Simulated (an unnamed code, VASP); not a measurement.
## ZrO2: VASP beside the unnamed code

INCAR

```
ALGO     = Fast           # electronic algorithm
EDIFF    = 1E-8           # SCF threshold, eV
ENCUT    = 520            # plane-wave cutoff, eV
GGA      = PE             # functional
ISIF     = 2              # what is computed and relaxed
ISMEAR   = -1             # smearing method
LASPH    = True           # aspherical terms in the spheres
LCHARG   = False          # write CHGCAR
LEFG     = True         
LREAL    = Auto         
LWAVE    = False          # write WAVECAR
NBANDS   = 114            # bands
NELM     = 100            # most SCF steps
PREC     = Accurate       # precision mode
SIGMA    = 0.02           # smearing width, eV
```

The input KPOINTS:

```
k-points
0
Gamma
  5 3 4
```

The input POSCAR:

```
ZrO2
1.0
    5.0981299200      0.0000000000      0.0000000000
    0.0000000000     10.0930904100      0.0000000000
    0.0000000000      0.0000000000      5.2714405000
Zr O
8 16
Direct
    0.7530500100      0.3844508400      0.9658994200
    0.2469499900      0.8844508400      0.5341005800
    0.7469499900      0.6155491600      0.4658994200
    0.2530500100      0.1155491600      0.0341005800
    0.2469499900      0.6155491600      0.0341005800
    0.7530500100      0.1155491600      0.4658994200
    0.2530500100      0.3844508400      0.5341005800
    0.7469499900      0.8844508400      0.9658994200
    0.6278094600      0.2899204900      0.6252885300
    0.3721905400      0.7899204900      0.8747114700
    0.8721905400      0.7100795100      0.1252885300
    0.1278094600      0.2100795100      0.3747114700
    0.3721905400      0.7100795100      0.3747114700
    0.6278094600      0.2100795100      0.1252885300
    0.1278094600      0.2899204900      0.8747114700
    0.8721905400      0.7899204900      0.6252885300
    0.9974583500      0.4775920500      0.2612284500
    0.0025416500      0.9775920500      0.2387715500
    0.5025416500      0.5224079500      0.7612284500
    0.4974583500      0.0224079500      0.7387715500
    0.0025416500      0.5224079500      0.7387715500
    0.9974583500      0.0224079500      0.7612284500
    0.4974583500      0.4775920500      0.2387715500
    0.5025416500      0.9775920500      0.2612284500
```

Input for the unnamed code:

```yaml
crystal:
  lattice:
    - [5.09812992, 0.0, 0.0]
    - [0.0, 10.09309041, 0.0]
    - [0.0, 0.0, 5.2714405]
  atoms:
    - { symbol: Zr, position: [0.75305001, 0.38445084, 0.96589942] }
    - { symbol: Zr, position: [0.24694999, 0.88445084, 0.53410058] }
    - { symbol: Zr, position: [0.74694999, 0.61554916, 0.46589942] }
    - { symbol: Zr, position: [0.25305001, 0.11554916, 0.03410058] }
    - { symbol: Zr, position: [0.24694999, 0.61554916, 0.03410058] }
    - { symbol: Zr, position: [0.75305001, 0.11554916, 0.46589942] }
    - { symbol: Zr, position: [0.25305001, 0.38445084, 0.53410058] }
    - { symbol: Zr, position: [0.74694999, 0.88445084, 0.96589942] }
    - { symbol: O, position: [0.62780946, 0.28992049, 0.62528853] }
    - { symbol: O, position: [0.37219054, 0.78992049, 0.87471147] }
    - { symbol: O, position: [0.87219054, 0.71007951, 0.12528853] }
    - { symbol: O, position: [0.12780946, 0.21007951, 0.37471147] }
    - { symbol: O, position: [0.37219054, 0.71007951, 0.37471147] }
    - { symbol: O, position: [0.62780946, 0.21007951, 0.12528853] }
    - { symbol: O, position: [0.12780946, 0.28992049, 0.87471147] }
    - { symbol: O, position: [0.87219054, 0.78992049, 0.62528853] }
    - { symbol: O, position: [0.99745835, 0.47759205, 0.26122845] }
    - { symbol: O, position: [0.00254165, 0.97759205, 0.23877155] }
    - { symbol: O, position: [0.50254165, 0.52240795, 0.76122845] }
    - { symbol: O, position: [0.49745835, 0.02240795, 0.73877155] }
    - { symbol: O, position: [0.00254165, 0.52240795, 0.73877155] }
    - { symbol: O, position: [0.99745835, 0.02240795, 0.76122845] }
    - { symbol: O, position: [0.49745835, 0.47759205, 0.23877155] }
    - { symbol: O, position: [0.50254165, 0.97759205, 0.26122845] }
kpoints:
  mp_grid: { grid: [5, 3, 4] }
scf:
  occupations: { method: fermi_dirac, width: 0.02 }
hamiltonian:
  xc: pbe
  pseudopotentials: { kind: paw }
output:
  forces: true
  stress: true
  populations: true
  efg:
    quadrupole_moments_barn: { Zr: -0.176, O: -0.02558 }
    contact_densities: true
```

Measurements of this composition are mostly on another form, of space group No. 14.

Alike in both runs: task electric field gradients; functional PBE; k mesh 5 × 3 × 4; occupations fermi-dirac, width 0.02 eV; no spin polarisation.

|  | VASP | unnamed code |
| --- | --- | --- |
| version | VASP 6.6.1 | unnamed code |
| potentials or method | VASP PAW PBE potentials, release 64 (Zr_sv, O) | plane-wave PAW, scalar-relativistic |
| plane-wave cutoff (eV) | 520 | 420 |
| valence electrons in the cell | 192 | 192 |

```csv
,VASP,unnamed code,unnamed code less VASP
gap on the k mesh at the Fermi level (eV),3.77,3.77,+0.006
pressure (GPa),3.9,3.6,-0.33
rms of the force components (eV/Å),0.013,0.015,+0.0021
Vzz of the field gradient on the site that differs most (V/Å²),-24.2,-25.3,-1.13
```

Atom by atom the forces differ by 0.007 eV/Å (rms over components). The unnamed code warned: «gradients_without_spin_orbit».

Caveats: an odd mesh through Γ misses points on the zone boundary, where band edges often lie. A hybrid or GW would open this gap; PBE tends to underestimate it.

How long it took:

|  | VASP | unnamed code |
| --- | --- | --- |
| wall time | not given | 74 s |
| run on | 1 core | 1 thread |
| processor | Intel Xeon Platinum 8488C (Sapphire Rapids) | Arm Neoverse V1 |
| launch command | `mpirun -np 1 vasp_std > vasp.out` | `dft run input.yaml --threads 1 --pin off --max-ram 2560MiB --backend cpu --events-out ev --progress --plain --runs-dir out` |

Each run was timed once on a shared host, so it is rough. A run may also have computed things that aren't shown. The unnamed code was a development build.
